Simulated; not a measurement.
# 33S NMR of the central transition in Sn2S3

Cell: a Materials Project structure (computed, not necessarily an observed phase), taken as it stands.

Space group Pnma (No. 62); a = 9.1178, b = 3.7635, c = 14.4737 Å.

```
site  Wyckoff  site symmetry       x       y       z
 Sn1       4c            .m.  0.3408  0.7500  0.5510
 Sn5       4c            .m.  0.9700  0.7500  0.3355
  S9       4c            .m.  0.4792  0.7500  0.3960
 S13       4c            .m.  0.8328  0.7500  0.5017
 S17       4c            .m.  0.2197  0.7500  0.7075
```

One atom of each set is listed.

Level of theory: DFT, r2SCAN, plane waves and PAW (field gradients read without the response of the frozen cores, which leaves them typically 4 to 6 % off), scalar-relativistic, 500 eV cutoff, Γ-centred 4×8×2 k-points, Fermi–Dirac smearing 0.05 eV.

33S has I = 3/2 and Q = -69.40 mb (Pyykkö 2018); at 28.2 T its Larmor frequency is ν₀ = 92.3 MHz. Only the quadrupole interaction is simulated: positions count from each site's isotropic chemical shift, and shift anisotropy, dipolar and J coupling are left out.

Question: Simulate the second-order pattern (static powder, Gaussian broadening 8 kHz) of site S13 (3 Sn at 2.57–2.71 Å).

Answer: The calculation gives C_Q = 9.13 MHz and η = 0.80, so ν_Q = 4.57 MHz and the centre of gravity lies at -297 ppm (-27.4 kHz).

| offset (kHz) | height |
| --- | --- |
| -146.6 | 0 |
| -136.8 | 12 |
| -127.0 | 32 |
| -117.2 | 34 |
| -107.4 | 36 |
| -97.5 | 38 |
| -87.7 | 40 |
| -77.9 | 42 |
| -68.1 | 45 |
| -58.3 | 49 |
| -48.5 | 54 |
| -38.6 | 61 |
| -28.8 | 71 |
| -19.0 | 94 |
| -9.2 | 94 |
| 0.6 | 89 |
| 10.5 | 100 |
| 20.3 | 74 |
| 30.1 | 40 |
| 39.9 | 34 |
| 49.7 | 31 |
| 59.5 | 28 |
| 69.4 | 10 |
| 79.2 | 0 |

Without spin–orbit coupling (the program notes it for Sn) the gradients can shift by some per cent, and by up to a factor of two, as the program warns.

Cost: the run behind this (20 atoms in its input) took 4.8 min on one thread of Intel Xeon Platinum 8259CL (Skylake/Cascade Lake), with a peak memory of 2.4 GiB. Launch command: `dft run input.yaml --threads 1 --pin off --max-ram 3072MiB --backend cpu --events-out ev --progress --plain --runs-dir out`. The host was shared, so the time is rough. The program was a development build.
